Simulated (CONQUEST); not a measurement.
Crystal: MnPd.

```
Pd Mn
1.0
     3.11013    0.00000    0.00000
     0.00000    3.11013    0.00000
     0.00000    0.00000    3.11013
Pd Mn
1 1
Direct
  0.50000 0.50000 0.50000
  0.00000 0.00000 0.00000
```

The cell comes from a database or a generator and needn't be the stable form of this composition.

* Program: CONQUEST 1.3
* Task: single point
* Functional: PBE
* Potentials or basis: PseudoDojo NC PBE, DZP, grid cutoff 150 Ha
* k mesh: 7 × 7 × 7
* Occupations: fermi-dirac, width 0.05 eV
* Spin: collinear spin, ferromagnetic start
* Starting moments: [0.0, 4.0] μB

On this cell: pressure 3.3 GPa; largest force zero by symmetry; net moment 4.53 μB per cell; site moments Pd +0.14; Mn +4.39 μB; band gap on the k mesh none (metal or under the smearing width).

The same run follows on a disturbed copy (atoms moved at random, drawn with an rms of 0.05 Å):

```
Pd Mn
1.0
     3.11013    0.00000    0.00000
     0.00000    3.11013    0.00000
     0.00000    0.00000    3.11013
Pd Mn
1 1
Direct
  0.49017 0.49761 0.49537
  0.00981 0.97644 0.98451
```

Problem. What changes?

Solution. The energy (extrapolated to zero smearing) moves by +14.5 meV/atom; pressure 3.9 GPa; largest force 0.605 eV/Å; net moment 4.53 μB per cell; site moments Pd +0.14; Mn +4.39 μB; band gap on the k mesh none (metal or under the smearing width).

Forces in eV/Å, atoms in the order of the input:
```
Pd   0.389 -0.412 -0.213
Mn  -0.386  0.413  0.214
```

Stress tensor (GPa, compression positive):
```
 3.88 -0.39 -0.18
-0.39  3.89  0.30
-0.18  0.30  4.03
```

Caveats: moments can come out somewhat high in this basis; the basis of atomic orbitals isn't converged, which shifts pressures, moduli and gaps.

Of two timed runs behind this (PBE single point), the shorter took 2.7 min of wall time and the longer 3.3 min, on one thread of Intel Xeon Platinum 8488C (Sapphire Rapids). Launch command: `Conquest`. The hosts were shared with other jobs, which can slow a run.
